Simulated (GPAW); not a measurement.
The system is NbRh.

```
Rh Nb
1.0
     4.51000    0.00000    0.00000
     0.00000    2.81300    0.00000
     0.00000    0.00000    4.80800
Rh Nb
2 2
Direct
  0.75000 0.50000 0.32800
  0.25000 0.50000 0.67200
  0.75000 0.00000 0.81800
  0.25000 0.00000 0.18200
```

Base run:

- Program: GPAW 26.7.0
- Functional: r2SCAN
- Potentials or basis: GPAW PAW data sets (gpaw-data 1.2.1)
- Cutoff: 600 eV
- Basis: pw
- k mesh: 5 × 7 × 5
- Occupations: fermi-dirac, width 0.05 eV
- Spin: no spin polarisation
- Hubbard terms: Nb d U = 4 eV, Rh d U = 4 eV

Its results: band gap on the k mesh none (metal or under the smearing width); pressure 11.0 GPa; largest force 1.132 eV/Å.

Q: The run is repeated on the same cell with these changes: hubbard terms from Nb d U = 4 eV, Rh d U = 4 eV to Nb d U = 2 eV, Rh d U = 2 eV. What comes out?

A: Band gap on the k mesh none (metal or under the smearing width); pressure 9.0 GPa; largest force 0.786 eV/Å.

Caveats: the PAW data sets were made with another functional, which shifts forces and pressure a little; U without spin polarisation on a metal has little footing; the U is typed as a test and isn't derived for this compound.

Of two timed runs behind this (r2SCAN+U single point; inputs of 4 atoms), the shorter took 6.3 min of wall time and the longer 6.5 min, on one thread of Arm Neoverse V2 or Intel Xeon Platinum 8259CL (Skylake/Cascade Lake). The hosts were shared with other jobs.
